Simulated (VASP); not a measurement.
A calculation with VASP 6.6.1 of ZnSnSb2 (native input, structure from a POSCAR):

File INCAR:

```
PREC     = Accurate       # precision mode
ENCUT    = 520            # plane-wave cutoff, eV
EDIFF    = 1E-6           # SCF threshold, eV
ISMEAR   = 0              # smearing method
SIGMA    = 0.05           # smearing width, eV
LREAL    = F              # projectors in reciprocal space
LASPH    = T              # aspherical terms in the spheres
NELM     = 100            # most SCF steps
ALGO     = Normal         # electronic algorithm
ISIF     = 2              # what is computed and relaxed
LWAVE    = F              # write WAVECAR
LCHARG   = F              # write CHGCAR
GGA      = PE             # functional
NBANDS   = 46             # bands
```

Contents of KPOINTS:

```
Automatic mesh
0
Gamma
  6 6 6
```

File POSCAR:

```
ZnSnSb2
1.0
   -3.1561785708      3.1561785708      6.3430764021
    3.1561785708     -3.1561785708      6.3430764021
    3.1561785708      3.1561785708     -6.3430764021
Sb Sn Zn
4 2 2
Direct
    0.0991802500      0.1250000000      0.4741802500
    0.8750000000      0.3491802500      0.9741802500
    0.3750000000      0.9008197500      0.0258197500
    0.6508197500      0.6250000000      0.5258197500
    0.2500000000      0.7500000000      0.5000000000
    0.5000000000      0.5000000000      0.0000000000
    0.7500000000      0.2500000000      0.5000000000
    0.0000000000      0.0000000000      0.0000000000
```

Potentials or basis: VASP PAW PBE potentials, release 64 (Sb, Sn_d, Zn).

Run with:

```bash
$ cat potpaw_PBE.64/Sb/POTCAR potpaw_PBE.64/Sn_d/POTCAR potpaw_PBE.64/Zn/POTCAR > POTCAR
$ mpirun -np 1 vasp_std > vasp.out
```

The cell comes from a database or a generator and needn't be the stable form of this composition.

**Question.** Write the same calculation in another form: ASE script, structure typed inline.

**Answer.** As run:

File run.py:

```python
from ase import Atoms
from ase.calculators.vasp import Vasp
from ase.dft.bandgap import bandgap

atoms = Atoms(
    ['Sb', 'Sb', 'Sb', 'Sb', 'Sn', 'Sn', 'Zn', 'Zn'],
    cell=[[-3.1561785708, 3.1561785708, 6.3430764021], [3.1561785708, -3.1561785708, 6.3430764021], [3.1561785708, 3.1561785708, -6.3430764021]],
    scaled_positions=[[0.09918025, 0.125, 0.47418025], [0.875, 0.34918025, 0.97418025], [0.375, 0.90081975, 0.02581975], [0.65081975, 0.625, 0.52581975], [0.25, 0.75, 0.5], [0.5, 0.5, 0.0], [0.75, 0.25, 0.5], [0.0, 0.0, 0.0]],
    pbc=True,
)
calc = Vasp(
    directory='calc',
    xc='pbe',
    pp='PBE',
    setups='recommended',
    prec='Accurate',
    encut=520,
    ediff=1e-06,
    ismear=0,
    sigma=0.05,
    lreal=False,
    lasph=True,
    nelm=100,
    algo='Normal',
    isif=2,
    lwave=False,
    lcharg=True,
    lelf=True,
    lvhar=True,
    kpts=[6, 6, 6],
    gamma=True,
    nbands=46,
)
atoms.calc = calc

print('energy (eV):', atoms.get_potential_energy())
print('free energy (eV):', atoms.get_potential_energy(force_consistent=True))
print('forces (eV/A):')
print(atoms.get_forces())
print('stress (eV/A^3, Voigt):', atoms.get_stress())
print('Fermi level (eV):', calc.get_fermi_level())
gap, top, bottom = bandgap(calc)
print('band gap (eV):', gap, 'from (spin, k, band)', top, 'to', bottom)
```

Potentials or basis: VASP PAW PBE potentials, release 64 (Sb, Sn_d, Zn).

Command:

```sh
$ python run.py
```

Both were run:

|  | native input, structure from a POSCAR | ASE script, structure typed inline |
| --- | --- | --- |
| Pressure | 1.6 GPa | 1.6 GPa |
| Largest force | 0.071 eV/Å | 0.071 eV/Å |
| Band gap on the k mesh | none (metal or under the smearing width) | none (metal or under the smearing width) |

Keys that steer only the numerical path or the files written may differ.

Of two timed runs behind this (PBE single point; inputs of 8 atoms), the shorter took 4.5 min of wall time and the longer 4.8 min, on one MPI rank of AMD EPYC 9R45 (Zen 5). The hosts were shared with other jobs.
